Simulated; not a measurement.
Relaxed sheet of ZrS2, cell area A = 11.526 Å²:

```yaml
crystal:
  lattice:
    - [3.64816, 0.00000, 0.00000]
    - [-1.82408, 3.15940, 0.00000]
    - [0.00000, 0.00000, 31.84282]
  periodic: [true, true, false]
  atoms:
    - { symbol: S, position: [0.66667, 0.33333, 0.45419] }
    - { symbol: Zr, position: [0.00000, 0.00000, 0.50000] }
    - { symbol: S, position: [0.33333, 0.66667, 0.54581] }
```

These are results of DFT PBE+D3(BJ), scalar-relativistic, plane waves, PAW, not measurements. Cutoff 420 eV; k points 12×12×1 on the computed 3-atom cell (Γ-centred); Gaussian smearing, width 0.02 eV; no spin polarisation. No periodic images along c.

Under strain along y with x held, atoms relaxed, stress positive in compression; ΔE is the free energy at this smearing, of which the stress is the derivative:

```
strain (%)  σxx (N/m)  σyy (N/m)  ΔE (meV/cell) thickness (Å)
        -2      0.333      1.622          11.53          2.951
        +2     -0.244     -1.474          10.90          2.882
```

(1) Which in-plane elastic constants follow from the stresses?

(2) Do the energies agree?

(3) The unstrained thickness between the outer atoms is 2.918 Å. How does it respond?

(4) The gap on the k mesh is 0.913 eV at −2 %, 1.104 eV unstrained and 1.149 eV at +2 %. What is its slope?

Results:

(1) Central differences over Δε = 0.04 give C22 = 77.4 N/m from the stress along the strain and C12 = 14.4 N/m from the stress across it. The sheet is hexagonal, so C22 = C11: Poisson's ratio is C12/C11 = 0.19, Young's modulus (C11² − C12²)/C11 = 75 N/m and the shear modulus (C11 − C12)/2 = 31.5 N/m.

(2) The second difference [ΔE(−ε) + ΔE(+ε)]/(A·ε²) = (11.53 + 10.90) meV/(11.526 Å² × 0.0004) × 16.02 N/m per eV/Å² = 77.9 N/m should equal C22 = 77.4 N/m; they differ by 0.7 %, so the two routes agree. The stress in compression and in tension differ in size because of the third-order constants.

(3) d ln t/dε = (2.882 − 2.951)/(2.918 × 0.04) = -0.59: the sheet thins as it is stretched, as its bonds turn towards the plane.

(4) On the stretched side 22 meV a percent, on the compressed side 96 meV a percent. The slopes differ in sign or size, which suggests that different band extrema set the gap on the two sides.

The sheet resists stretching only moderately and contracts little sideways, while its thickness responds much more strongly. This fits octahedrally coordinated Zr(IV), whose polar Zr–S bonds are harder to stretch than the angles between them are to bend, so part of the in-plane strain is taken up by flattening the sulfur–metal–sulfur layer.

The gap widens from compression to tension, but with a kink near zero strain that probably stems from symmetry. In this d⁰ compound the valence edge is mainly S 3p at Γ and the conduction edge Zr 4d at M. Uniaxial strain splits the in-plane p pair and makes the three M valleys inequivalent. Either splitting narrows the gap for both signs of strain, adding to the overall shift under compression and opposing it under tension. The unequal slopes therefore needn't imply a change to a different type of gap. The absolute gaps are probably too small, as is usual for a semilocal functional, so the strain trend is more informative than the values.

Wall times with 3 atoms in the input, where recorded: PBE+D3(BJ) cell relaxation (2 runs), 31 to 40 s each; PBE+D3(BJ) relaxation (3 runs), 62 to 92 s each. They ran on one thread of various Arm Neoverse and Intel Xeon processors. Launch command: `dft run input.yaml --threads 1 --pin off --max-ram 2560MiB --backend cpu --events-out ev --progress --plain --runs-dir out`. This isn't a like-for-like benchmark. The hosts were shared, and the program was a development build.
